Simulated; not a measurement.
## CsAu: the effect of functional

Crystal: CsAu.

```
Au Cs
1.0
     4.20045    0.00000    0.00000
     0.00000    4.20045    0.00000
     0.00000    0.00000    4.20045
Au Cs
1 1
Direct
  0.00000 0.00000 0.00000
  0.50000 0.50000 0.50000
```

The cell isn't the ideal one: volume scaled by 0.96.

Alike in all runs:

```yaml
Program: an electronic-structure code
Task: single point
Potentials_or_basis: built-in PAW
k_mesh: 6 × 6 × 6
Occupations: fermi-dirac, width 0.05 eV
Spin: no spin polarisation
```

```csv
functional,cutoff,gap on the mesh (eV),pressure (GPa)
LDA,420 eV (not typed: the program's choice for these potentials),?,?
PBEsol,420 eV (not typed: the program's choice for these potentials),0.83,-0.4
r2SCAN,500 eV (not typed: the program's choice for these potentials),1.25,0.8
```

Problem. What does the run with functional LDA give?

Solution. gap on the mesh 0.83 eV; pressure -1.8 GPa.

Caveats: spin-orbit coupling is left out, which moves the levels of the heavy elements; the PAW data sets come from PBE, with cores solved anew for the run's functional, which leaves a small shift of forces and pressure.

A k mesh can miss the band edges.

Runs at the PBE level aren't shown here.

Wall times with 2 atoms in the input: LDA single point, 0.99 s; PBEsol single point, 1 s; r2SCAN single point, 2.6 s. They ran on 2 threads of Arm Neoverse V1. The times give a sense of scale, and aren't a controlled comparison. The hosts were shared, so the times are rough. The program was a development build.
